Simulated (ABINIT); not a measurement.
The system is TlBr.

```
Tl Br
1.0
     3.98000    0.00000    0.00000
     0.00000    3.98000    0.00000
     0.00000    0.00000    3.98000
Tl Br
1 1
Direct
  0.00000 0.00000 0.00000
  0.50000 0.50000 0.50000
```

Program: ABINIT 10.8.3 (patched build). Alike in all runs: no spin polarisation; cell as given; smearing fermi-dirac 0.05 eV.

**Question.** Order these runs on this cell by their band gap on the k mesh, lowest first.
A. level rPW86PBE; potentials or basis JTH PAW PBE v2.0; k mesh 7 × 7 × 7; cutoff (eV) 463; fine-grid cutoff 925.187 eV
B. level r2SCAN; potentials or basis JTH PAW LDA v2.0; k mesh 7 × 7 × 7; cutoff (eV) 544; fine-grid cutoff 1088.46 eV
C. level PBE; potentials or basis JTH PAW PBE v2.0; k mesh 6 × 6 × 6; cutoff (eV) 463; fine-grid cutoff 925.187 eV
D. level PBEsol; potentials or basis JTH PAW PBE v2.0; k mesh 9 × 9 × 9; cutoff (eV) 463; fine-grid cutoff 925.187 eV

**Answer.** C (1.86 eV), D (2.02 eV), A (2.26 eV), B (2.72 eV).

Caveats: spin-orbit coupling is left out, which as a rule narrows the gap of such compounds by several tenths of an eV; an odd mesh through Γ misses points on the zone boundary, where band edges often lie (some runs).

A k mesh can miss the band edges, odd and even meshes differently.

Wall times with 2 atoms in the input: PBE single point, 14 s; PBEsol single point, 26 s; rPW86PBE band structure, 46 s; r2SCAN band structure, 2.6 min. They ran on one thread of Arm Neoverse V1 or Arm Neoverse V2. Launch command: `abinit run.abi > log 2>&1`. The times give a sense of scale, and aren't a controlled comparison. The hosts were shared with other jobs, which can slow a run.
